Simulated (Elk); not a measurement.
**HfTe2: how far the settings move the result**

How much does the result for HfTe2 hang on the settings? Changed: xctype 22, lmaxapw 12. The runs shown use Elk.

Program: Elk 11.2.3 with local patches. Level of theory: DFT, at the levels named in each step. These are calculated values, not measurements.

### 1 The system as given

It takes space group P-3m1 (No. 164, trigonal). Conventional cell: a = 3.992 Å, b = 3.992 Å, c = 7.032 Å, α = 90.00°, β = 90.00°, γ = 120.00°. Hf (site symmetry -3m) is surrounded by 6 Te at 2.89 Å. Te (site symmetry 3m) has 3 Hf at 2.89 Å as nearest neighbours.

As a file:

```xyz
3
Lattice="3.9924 0.0000 0.0000 -1.9962 3.4575 0.0000 0.0000 0.0000 7.0324" Properties=species:S:1:pos:R:3 pbc="T T T"
Hf    0.0000    0.0000    0.0000
Te    0.0000    2.3050    1.7391
Te    1.9962    1.1525    5.2933
```

Elk's input and logs are in atomic units (hartree, bohr).

Atoms are numbered in the order of the input: Hf1, Te2, Te3.

### 2 Reference

The input, elk.in:

```
tasks
  0

xctype
  20

rgkmax
  7.0

gmaxvr
  12.0

lmaxapw
  8

lmaxo
  6

lmaxi
  3

nrmtscf
  1.5

nempty
  5

epspot
  1e-06

epsengy
  1e-05

maxscl
  120

lradstp
  4

swidth
  0.003

sppath
  './'

avec
  7.54454286782 0.00000000000 0.00000000000
  -3.77227143390 6.53376578347 0.00000000000
  0.00000000000 0.00000000000 13.28923953093

atoms
  2
  'Hf.in'
  1
  0.000000000000 0.000000000000 0.000000000000   0.000 0.000 0.000
  'Te.in'
  2
  0.333333333000 0.666666667000 0.247300650000   0.000 0.000 0.000
  0.666666667000 0.333333333000 0.752699350000   0.000 0.000 0.000

ngridk
  7 7 4
```

Elk's species files are used as shipped, but for the radius rmt:

```
Hf.in: 0.235702E-06    2.6800    52.7922    700    : rminsp, rmt, rmaxsp, nrmt
Te.in: 0.277350E-06    2.4900    40.9670    600    : rminsp, rmt, rmaxsp, nrmt
```

Started as:

```sh
$ OMP_NUM_THREADS=1 elk
```

The last loop of INFO.OUT:

```text
┌──────────────────┐
│ Loop number : 17 │
└──────────────────┘

Energies :
 Fermi                       :     0.20140569026122
 sum of occupied eigenvalues :     -17500.881491987
 electron kinetic            :      31264.919229091
 core electron kinetic       :      30389.715065099
 Coulomb                     :     -59294.350009278
 Coulomb potential           :     -47900.412700268
 nuclear-nuclear             :     -2209.7786563899
 electron-nuclear            :     -66308.580237296
 Hartree                     :      9224.0088844081
 Madelung                    :     -35344.143659144
 xc potential                :     -865.38802080963
 exchange                    :     -652.33074983425
 correlation                 :     -9.9574222122311
 electron entropic           :    -0.59814944846522E-03
 total energy                :     -28691.719550383

Density of states at Fermi energy :    19.82311917
 (states/Hartree/unit cell)

Estimated indirect band gap :   0.2188639467E-02
 from k-point 24 to k-point 13
Estimated direct band gap   :   0.1936113813E-01
 at k-point 1

Charges :
 core                        :    118.0000000
 valence                     :    58.00000000
 interstitial                :    6.644799883
 muffin-tins (core leakage)
  species : 1 (Hf)
   atom 1                    :    69.94319104     ( -0.2519447690E-06)
  species : 2 (Te)
   atom 1                    :    49.70600454     (  0.7437657123E-03)
   atom 2                    :    49.70600454     (  0.7437657123E-03)
 total in muffin-tins        :    169.3552001
 total calculated charge     :    175.9978179
 total charge                :    176.0000000
 error                       :   0.2182099249E-02

┌──────────────────────────────┐
│ Self-consistent loop stopped │
└──────────────────────────────┘

Warning : core states of species 2 leak from the muffin-tin :   0.7437657123E-03

Wrote STATE.OUT
```

Wall time 20 s (1 thread of Intel Xeon Platinum 8488C (Sapphire Rapids), shared host); peak memory 0.08 GiB.

Result: no gap.

### 3 With xctype 22, lmaxapw 12

Changes to elk.in since step 2:

```diff
@@ -4,3 +4,3 @@
 xctype
-  20
+  22
 
@@ -13,3 +13,3 @@
 lmaxapw
-  8
+  12
```

Species files: radii unchanged.

Started as:

```sh
$ OMP_NUM_THREADS=1 elk
```

stdout:

```text
┌─────────────────────────────────┐
│ Elk code version 11.2.3 started │
└─────────────────────────────────┘

Info(readinput): the functional depends on the density's gradient
 twice the muffin-tin radial points are taken where nrmtscf is not given

┌──────────────────┐
│ Current task : 0 │
└──────────────────┘

[...]

┌──────────────────┐
│ Elk code stopped │
└──────────────────┘
```

INFO.OUT:

```text
┌─────────────────────────┐
│ Elk code version 11.2.3 │
└─────────────────────────┘

All units are atomic (Hartree, Bohr, etc.)

┌─────────────────────────────────────────────────┐
│ Ground-state run starting from atomic densities │
└─────────────────────────────────────────────────┘

Lattice vectors :
   7.544542868       0.000000000       0.000000000
  -3.772271434       6.533765783       0.000000000
   0.000000000       0.000000000       13.28923953

Reciprocal lattice vectors :
  0.8328119301      0.4808241920      -0.000000000
   0.000000000      0.9616483840       0.000000000
   0.000000000      -0.000000000      0.4728024724

Unit cell volume      :    655.0834418
Brillouin zone volume :   0.3786543784

Muffin-tin inner radius fraction :   0.1000000000E-01

Nuclei treated as point charges

Species : 1 (Hf)
 parameters loaded from : Hf.in
 name : hafnium
 nuclear charge    :   -72.00000000
 electronic charge :    72.00000000
 atomic mass :    325367.3659
 muffin-tin radius :    2.680000000
 number of radial points in muffin-tin :   1049
 inner part over the whole radius :   0.9660849816E-02
 number on inner part of muffin-tin    :    757
 approximate nuclear radius :   0.1000320365E-03
 number of mesh points to nuclear radius :    407
 atomic positions (lattice), magnetic fields (Cartesian) :
  1 :   0.00000000  0.00000000  0.00000000    0.00000000  0.00000000  0.00000000

Species : 2 (Te)
 parameters loaded from : Te.in
 name : tellurium
 nuclear charge    :   -52.00000000
 electronic charge :    52.00000000
 atomic mass :    232600.5708
 muffin-tin radius :    2.490000000
 number of radial points in muffin-tin :    897
 inner part over the whole radius :   0.9883139829E-02
 number on inner part of muffin-tin    :    645
 approximate nuclear radius :   0.8944870508E-04
 number of mesh points to nuclear radius :    338
 atomic positions (lattice), magnetic fields (Cartesian) :
  1 :   0.33333333 -0.33333333  0.24730065    0.00000000  0.00000000  0.00000000
  2 :  -0.33333333  0.33333333 -0.24730065    0.00000000  0.00000000  0.00000000

Total number of atoms per unit cell :    3
Total muffin-tin volume :    209.9644913
 ratio of muffin-tin to unit cell volume :   0.3205156441

Spin treatment :
 spin-unpolarised

Number of Bravais lattice symmetries :   24
Number of crystal symmetries         :   12
Crystal has inversion symmetry
Real symmetric eigensolver will be used

k-point grid :      7     7     4
k-point offset :    0.000000000       0.000000000       0.000000000
k-point set is reduced with full crystal symmetry group
Total number of k-points :       28

Muffin-tin radius times maximum |G+k| :    7.000000000
 using average radius
Maximum |G+k| for APW functions       :    2.741514360
Maximum (1/2)|G+k|²                   :    3.757950494
Maximum |G| for potential and density :    12.00000000
Constant for pseudocharge density :    8
 order of it for each species :   15  15
 order of it for pair densities of each species (exact exchange by exxq0 0: 15) :   11   9
Radial integration step length :    4

G-vector grid sizes :     30    30    54
Number of G-vectors :    19125

Maximum angular momentum used for
 APW functions            :   12
 outer part of muffin-tin :    6
 inner part of muffin-tin :    3

Total nuclear charge    :   -176.0000000
Total core charge       :    118.0000000
Total valence charge    :    58.00000000
Total excess charge     :    0.000000000
Total electronic charge :    176.0000000

Effective Wigner radius, rₛ :   0.9613874496

Number of empty states         :     15
Total number of valence states :     45
Total number of core states    :    118

Third-order local-orbitals added for an l without core states : T
Total number of local-orbitals :     64

Exchange-correlation functional :     22     0     0
 PBEsol, Phys. Rev. Lett. 100, 136406 (2008)
 gradient requirement :    1
 generalised gradient approximation (GGA)

Smearing type :    3
 Fermi-Dirac
Smearing width :   0.3000000000E-02
Effective electronic temperature (K) :    947.3250744

Mixing type :    3
 Broyden mixing, J. Phys. A: Math. Gen. 17, L317 (1984)

Kohn-Sham potential initialised from atomic data

┌──────────────────────────────┐
│ Self-consistent loop started │
└──────────────────────────────┘

┌─────────────────┐
│ Loop number : 1 │
└─────────────────┘

Energies :
 Fermi                       :     0.96370339125775E-01
 sum of occupied eigenvalues :     -17508.715489746
 electron kinetic            :      31246.036498153
 core electron kinetic       :      30374.386167364
 Coulomb                     :     -59276.558293247
 Coulomb potential           :     -47893.977850077
 nuclear-nuclear             :     -2209.7786563899
 electron-nuclear            :     -66279.400287297
 Hartree                     :      9212.6206504393
 Madelung                    :     -35329.569368209
 xc potential                :     -860.77413782149
 exchange                    :     -640.39988807653
 correlation                 :     -11.206234642663
 electron entropic           :    -0.47307198692703E-03
 total energy                :     -28682.128390885

Density of states at Fermi energy :    16.32729474
 (states/Hartree/unit cell)

Estimated indirect band gap :   0.2185321884E-02
 from k-point 9 to k-point 1
Estimated direct band gap   :   0.1923687149E-01
 at k-point 1

Charges :
 core                        :    118.0000000
 valence                     :    58.00000000
 interstitial                :    6.707612741
 muffin-tins (core leakage)
  species : 1 (Hf)
   atom 1                    :    69.70918056     ( -0.1975596149E-06)
  species : 2 (Te)
   atom 1                    :    49.79160335     (  0.7674080647E-03)
   atom 2                    :    49.79160335     (  0.7674080647E-03)
 total in muffin-tins        :    169.2923873
 total calculated charge     :    175.9976792
 total charge                :    176.0000000
 error                       :   0.2320849130E-02

┌─────────────────┐
│ Loop number : 2 │
└─────────────────┘

Energies :
 Fermi                       :     0.97170197285622E-01
 sum of occupied eigenvalues :     -17508.679572177
 electron kinetic            :      31245.665525816
 core electron kinetic       :      30374.067326327
 Coulomb                     :     -59276.693502756
 Coulomb potential           :     -47893.793238654
 nuclear-nuclear             :     -2209.7786563899
 electron-nuclear            :     -66279.856969492
 Hartree                     :      9212.9421231264
 Madelung                    :     -35329.796883429
 xc potential                :     -860.55185933921
 exchange                    :     -640.40629461602
 correlation                 :     -11.206368380225
 electron entropic           :    -0.48229119087558E-03
 total energy                :     -28682.641122227

Density of states at Fermi energy :    16.68769217
 (states/Hartree/unit cell)

Estimated indirect band gap :   0.2186532563E-02
 from k-point 9 to k-point 1
Estimated direct band gap   :   0.1923718446E-01
 at k-point 1

Charges :
 core                        :    118.0000000
 valence                     :    58.00000000
 interstitial                :    6.706848822
 muffin-tins (core leakage)
  species : 1 (Hf)
   atom 1                    :    69.71629536     ( -0.1988830007E-06)
  species : 2 (Te)
   atom 1                    :    49.78842791     (  0.7673226176E-03)
   atom 2                    :    49.78842791     (  0.7673226176E-03)
 total in muffin-tins        :    169.2931512
 total calculated charge     :    175.9976801
 total charge                :    176.0000000
 error                       :   0.2319930871E-02

RMS change in Kohn-Sham potential (target) :   0.1272614746     (  0.1000000000E-05)
Absolute change in total energy (target)   :   0.5127313418     (  0.1000000000E-04)

[... loops left out ...]

┌──────────────────┐
│ Loop number : 16 │
└──────────────────┘

Energies :
 Fermi                       :     0.19557888119394
 sum of occupied eigenvalues :     -17495.115099829
 electron kinetic            :      31250.915053527
 core electron kinetic       :      30374.904244709
 Coulomb                     :     -59280.485697041
 Coulomb potential           :     -47888.294679242
 nuclear-nuclear             :     -2209.7786563899
 electron-nuclear            :     -66293.005061676
 Hartree                     :      9222.2980210246
 Madelung                    :     -35336.338357420
 xc potential                :     -857.73547411391
 exchange                    :     -640.61533536808
 correlation                 :     -11.210219373565
 electron entropic           :    -0.61621941619784E-03
 total energy                :     -28681.396814475

Density of states at Fermi energy :    20.40898801
 (states/Hartree/unit cell)

Estimated indirect band gap :   0.2296269107E-02
 from k-point 24 to k-point 13
Estimated direct band gap   :   0.1941038086E-01
 at k-point 1

Charges :
 core                        :    118.0000000
 valence                     :    58.00000000
 interstitial                :    6.649486486
 muffin-tins (core leakage)
  species : 1 (Hf)
   atom 1                    :    69.95317711     ( -0.2419540692E-06)
  species : 2 (Te)
   atom 1                    :    49.69866820     (  0.7505259901E-03)
   atom 2                    :    49.69866820     (  0.7505259901E-03)
 total in muffin-tins        :    169.3505135
 total calculated charge     :    175.9977998
 total charge                :    176.0000000
 error                       :   0.2200195838E-02

RMS change in Kohn-Sham potential (target) :   0.9596706645E-07 (  0.1000000000E-05)
Absolute change in total energy (target)   :   0.2419896191E-05 (  0.1000000000E-04)

Convergence targets achieved

┌──────────────────┐
│ Loop number : 17 │
└──────────────────┘

Energies :
 Fermi                       :     0.19557892973810
 sum of occupied eigenvalues :     -17495.115094286
 electron kinetic            :      31250.915061110
 core electron kinetic       :      30374.904249998
 Coulomb                     :     -59280.485698948
 Coulomb potential           :     -47888.294687538
 nuclear-nuclear             :     -2209.7786563899
 electron-nuclear            :     -66293.005057047
 Hartree                     :      9222.2980144892
 Madelung                    :     -35336.338355178
 xc potential                :     -857.73546785758
 exchange                    :     -640.61533537121
 correlation                 :     -11.210219370947
 electron entropic           :    -0.61621924041610E-03
 total energy                :     -28681.396808799

Density of states at Fermi energy :    20.40898153
 (states/Hartree/unit cell)

Estimated indirect band gap :   0.2296269604E-02
 from k-point 24 to k-point 13
Estimated direct band gap   :   0.1941038057E-01
 at k-point 1

Charges :
 core                        :    118.0000000
 valence                     :    58.00000000
 interstitial                :    6.649486527
 muffin-tins (core leakage)
  species : 1 (Hf)
   atom 1                    :    69.95317685     ( -0.2419545950E-06)
  species : 2 (Te)
   atom 1                    :    49.69866831     (  0.7505259772E-03)
   atom 2                    :    49.69866831     (  0.7505259772E-03)
 total in muffin-tins        :    169.3505135
 total calculated charge     :    175.9977998
 total charge                :    176.0000000
 error                       :   0.2200195740E-02

┌──────────────────────────────┐
│ Self-consistent loop stopped │
└──────────────────────────────┘

Warning : core states of species 2 leak from the muffin-tin :   0.7505259772E-03

Wrote STATE.OUT
```

It took 27 s on 1 thread of Intel Xeon Platinum 8488C (Sapphire Rapids), shared host; peak memory 0.1 GiB.

In short: no gap.

### 4 Comparison

| run | total energy (Ha) | sphere charge Hf1 (e) | sphere charge Te2 (e) |
| --- | --- | --- | --- |
| reference (PBE) | -28691.7196 | 69.943 | 49.706 |
| changed (PBEsol) | -28681.3968 | 69.953 | 49.699 |

### 5 Results

| quantity | value |
| --- | --- |
| functional | PBE → PBEsol |
| largest change of a sphere charge | 0.010 e |
| gap | none → none |

With another functional the totals aren't on one scale. Sphere charges move by at most 0.010 e. More than one setting changed, so the shift can have more than one cause.
